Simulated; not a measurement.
# Calculated with an electronic-structure code: SnAu$_{5}$, single run

Run with:

```bash
dft run input.yaml --threads 1 --pin off --max-ram 2560MiB --backend cpu --events-out ev --progress --plain --runs-dir out
```

The input file (plane waves):

```yaml
crystal:
  lattice:
    - [2.5543, 4.424175, 0.0]
    - [-2.5543, 4.424175, 0.0]
    - [-2.5543, 1.474722, 4.793245]
  atoms:
    - { symbol: Au, position: [0.6693, 0.6614, 0.0079] }
    - { symbol: Au, position: [0.3307, 0.3386, 0.9921] }
    - { symbol: Sn, position: [0.0, 0.0, 0.0] }
    - { symbol: Au, position: [0.5, 0.6736, 0.5001] }
    - { symbol: Au, position: [0.8264, 0.9999, 0.5001] }
    - { symbol: Au, position: [0.1737, 0.3263, 0.5001] }
  symmetry: { tolerance: 0.0003 }
kpoints:
  mp_grid: { grid: [5, 5, 5], shift: [0, 0, 0] }
magnetization:
  spin_polarized: false
scf:
  occupations: { method: fermi_dirac }
  algorithm: density_mixing
hamiltonian:
  pseudopotentials: { kind: paw }
  xc: lda
  hubbard: { sites: [{ species: Au, l: d, u_eff: 1.0 }], double_counting: fll }
basis:
  ecutwfc: 420
output:
  forces: true
  stress: true
  eigenvalues: true
  write_density: true
  write_potential: true
  elf: true
  volumetric_format: npy
```

Origin of the cell: a database entry, scaled a little.

The smearing width isn't typed, so it takes its default of 0.1 eV.

Output (shortened):

```
Warning: the atoms were moved onto the symmetric positions of the space group found under crystal.symmetry.tolerance 3.0e-4 (fractional; no operation is sought that the atoms, as they stand i […]
Au: projections on atomic orbitals take those of the free atom [Kr 4d10 4f14] 5s2 5p6 5d10 6s1, of charge +0.00 (hamiltonian.pseudopotentials.projection_atoms); the dataset's partial waves le […]
Sn: projections on atomic orbitals take those of the free atom [Kr] 4d10 5s2 5p2, of charge +0.00 (hamiltonian.pseudopotentials.projection_atoms); the dataset's partial waves leave at most 5. […]
Pseudopotentials: kind: paw
Pseudopotential: Au, paw, valence charge 19, recommended cutoff 420 eV (normal), Au.paw
Pseudopotential: Sn, paw, valence charge 14, recommended cutoff 420 eV (normal), Sn.paw
Functional definition: SPW92
  exchange = slater_x
  correlation = pw_c
Crystal: 6 atoms, lattice volume = 108.334 Å³
Basis set: ecut = 420 eV, 2147 PW (Γ)
Bands: 66, of which v1, the nominal top of the filled ones, is band 55 counted from 1 (54 counted from 0)
Symmetry: 6 space group operations
Space group: R32 (ITA 155), of the structure as read, at distance tolerance 1.4e-3 Å
[… 7 lines left out …]
Initial density: superposition of atomic densities (chi_scale 0.1, normalization cell, long waves of neutral atoms under a Hubbard term (reshape's long-wave potential 0.00 eV rms, cloud 2.75 Å wide))
Functional: x = slater, c = lda
SCF iter   1: F=—  HF=-70208.005320 eV  Δρ=9.31e-2  dr2=1.48e1  defer=13
SCF iter   2: F=—  HF=-70204.704953 eV  Δρ=3.64e-2  dr2=2.69e0  defer=59
SCF iter   3: F=—  HF=-70203.967566 eV  Δρ=1.10e-2  dr2=2.60e-1  defer=58
SCF iter   4: F=—  HF=-70203.898669 eV  Δρ=2.57e-3  dr2=1.12e-2  defer=58
SCF iter   5: F=—  HF=-70203.894215 eV  Δρ=8.77e-4  dr2=1.86e-3  defer=58
SCF iter   6: F=—  HF=-70203.893780 eV  Δρ=3.44e-4  dr2=1.47e-4  defer=58
SCF iter   7: F=—  HF=-70203.893746 eV  Δρ=7.36e-5  dr2=9.13e-6  defer=58
SCF iter   8: F=—  HF=-70203.893734 eV  Δρ=2.45e-5  dr2=7.20e-7  defer=58
SCF iter   9: F=-70203.893734 eV  HF=-70203.893734 eV  Δρ=5.94e-6  dr2=6.27e-8
SCF 1 converged in 9 iterations: F = -70203.893734 eV  dr2 = 6.27e-8
SCF converged after 9 iterations
Free energy (F): -70203.893734 eV
Harris-Foulkes:  -70203.893734 eV  (|F-HF|=4.00e-8)
Internal energy: -70203.827832 eV  (E = F + TS)
E sigma→0 (E₀):  -70203.860783 eV
Entropy (-TS):   -0.065902 eV (-10.984 meV/atom)
Fermi energy:    18.718957 eV
--- Per-component energies (eV) ---
  E_band       = -1214.468942
  E_kinetic    = 3216.040490
  E_local      = -9701.591131  (includes V_loc(G=0)·N_el)
  E_nonlocal   = 379.458152
  E_hartree    = 4291.586018
  E_xc         = -1513.027180
  E_vxc        = -1474.373542  (∫ρ·V_xc dr)
  E_hubbard    = 0.633040  (on-site DFT+U / exact-exchange correction)
  E_vhub       = -23.083014  (the Hubbard potential's part of the band-sum identity)
  E_paw        = -51114.225063  (= ΣΔE_a)
  E_vpaw       = -2194.109945  (= ΣTr[D̂ρ^β])
  E_aug_tail   = 0.006488  (compensation charges beyond the density's cutoff)
  E_ewald      = -15765.747134
  E_core_change = 3.038487  (= ΣΔE_core)
  E_smearing   = -0.065902  (= −TS)
  Σ components = -70203.893734   (vs F -70203.893734, Δ=0.00e0)
--- Forces (eV/Å), atoms counted from 1 ---
  atom   1  Au     0.000000    -0.000000     0.058671
  atom   2  Au    -0.000000     0.000000    -0.058671
  atom   3  Sn    -0.000000    -0.000000    -0.000000
  atom   4  Au     0.013714    -0.023754    -0.000000
  atom   5  Au     0.013714     0.023754     0.000000
  atom   6  Au    -0.027428     0.000000     0.000000
  max |Σ_I F_I| component: 1.62e-17 eV/Å
--- Stress (GPa, compression-positive) ---
       -3.271325      -0.000000       0.000000
       -0.000000      -3.271325       0.000001
        0.000000       0.000001      -7.205987
  P = ⅓ Tr σ = -4.5829 GPa (-45.829 kbar)
Occupation matrices written to <dir>
```

Caveats: no moments, though an odd count or open d shells may carry them; no spin-orbit coupling, though heavy elements are present; the k mesh is coarse if the cell is a metal.

The run took 24 s on 1 thread of Arm Neoverse V1 (shared host), peak memory 0.42 GiB, from the program's own first density.
